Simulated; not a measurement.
Write the native input for the program that does the following.

* Task: relaxation of cell and atoms
* Functional: PBE
* Potentials or basis: PseudoDojo standard (PBE files)
* Cutoff: 1143 eV
* Density cutoff: 4572 eV
* k mesh: 7 × 7 × 7
* Occupations: fermi-dirac, width 0.05 eV
* Spin: no spin polarisation

ZnSiP2:

```xyz
8
Lattice="-2.6867 2.6867 5.2300 2.6867 -2.6867 5.2300 2.6867 2.6867 -5.2300" Properties=species:S:1:pos:R:3 pbc="T T T"
Zn    0.0000    2.6867    2.6150
Zn    0.0000    0.0000    0.0000
P     1.3434   -1.2504    3.9225
P     1.3434    3.9371   -1.3075
P     1.2504    1.3434    6.5375
P     1.4363    1.3434    1.3075
Si    2.6867    0.0000    2.6150
Si    0.0000    0.0000    5.2300
```

The cell is a database's computed one.

These files were run (other wordings do the same):

input.yaml

```yaml
crystal:
  lattice:
    - [-2.6867032364, 2.6867032364, 5.2300306318]
    - [2.6867032364, -2.6867032364, 5.2300306318]
    - [2.6867032364, 2.6867032364, -5.2300306318]
  atoms:
    - { symbol: Zn, position: [0.75, 0.25, 0.5] }
    - { symbol: Zn, position: [0.0, 0.0, 0.0] }
    - { symbol: P, position: [0.1423012, 0.625, 0.0173012] }
    - { symbol: P, position: [0.6076988, 0.125, 0.9826988] }
    - { symbol: P, position: [0.875, 0.8576988, 0.4826988] }
    - { symbol: P, position: [0.375, 0.3923012, 0.5173012] }
    - { symbol: Si, position: [0.25, 0.75, 0.5] }
    - { symbol: Si, position: [0.5, 0.5, 0.0] }
hamiltonian:
  xc: pbe
  pseudopotentials: { kind: nc, accuracy: standard }
kpoints:
  mp_grid: { grid: [7, 7, 7] }
scf:
  occupations: { method: fermi_dirac, width: 0.05 }
output:
  forces: true
  stress: true
  eigenvalues: true
relax:
  f_tol: 0.01
  max_steps: 40
  cell: { stress_tol: 0.05 }
```

Potentials or basis: PseudoDojo standard (PBE files).

The run is started by

```console
$ dft run input.yaml --threads 4 --pin off --max-ram 11264MiB --backend cpu --events-out ev --progress --plain --runs-dir out
```

Results of the run:

- Relaxed volume: 19.33 Å³/atom
- Relaxed cell: a = 6.515 Å, b = 6.515 Å, c = 6.515 Å, α = 130.86°, β = 130.86°, γ = 72.04°
- Space group after relaxing (to 0.05 Å): I-42d (No. 122)
- Energy gained by relaxing: 3.1 meV/atom
- Ionic steps: 4
- Pressure after relaxing: 0.0 GPa
- Band gap on the k mesh: 1.35 eV, direct

Caveat: odd divisions of the mesh miss points on the zone boundary, where band edges often lie, so the gap on the mesh can be too wide; the plane-wave basis is chosen anew once the cell has moved, so the energies of steps on either side of that aren't comparable.

Run time: 2.2 min on 4 threads of Arm Neoverse V1 (shared host), peak memory 1.4 GiB.
